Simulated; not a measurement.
Cell and atoms are relaxed with the symmetry kept. Start:

```
Ca Zn P
1.0
     4.03800    0.00000    0.00000
    -2.01900    3.49701    0.00000
     0.00000    0.00000    6.83600
Ca Zn P
1 2 2
Direct
  0.00000 0.00000 0.00000
  0.33333 0.66667 0.63180
  0.66667 0.33333 0.36820
  0.33333 0.66667 0.26060
  0.66667 0.33333 0.73940
```

Method: DFT r2SCAN, scalar-relativistic, plane waves, PAW.

Settings: cutoff 500 eV, Γ-centred mesh 12×12×4 on the computed 5-atom cell, Gaussian smearing of 0.02 eV; no spin polarisation.

Q: What does it relax to?

A: The volume goes down by 0.30 Å³/atom to 19.00 Å³/atom, and the energy falls by 2.3 meV/atom. Final structure:
```
Ca Zn P
1.0
     4.01301    0.00000    0.00000
    -2.00650    3.47537    0.00000
     0.00000    0.00000    6.81342
Ca Zn P
1 2 2
Direct
  0.00000 0.00000 0.00000
  0.33333 0.66667 0.63323
  0.66667 0.33333 0.36677
  0.33333 0.66667 0.26352
  0.66667 0.33333 0.73648
```

Run time: a run of the r2SCAN cell relaxation behind this (5 atoms in its input) took 2.9 min of wall time on one thread of Arm Neoverse V1, with a peak memory of 0.68 GiB. The host was shared with other jobs. The program was a development build.
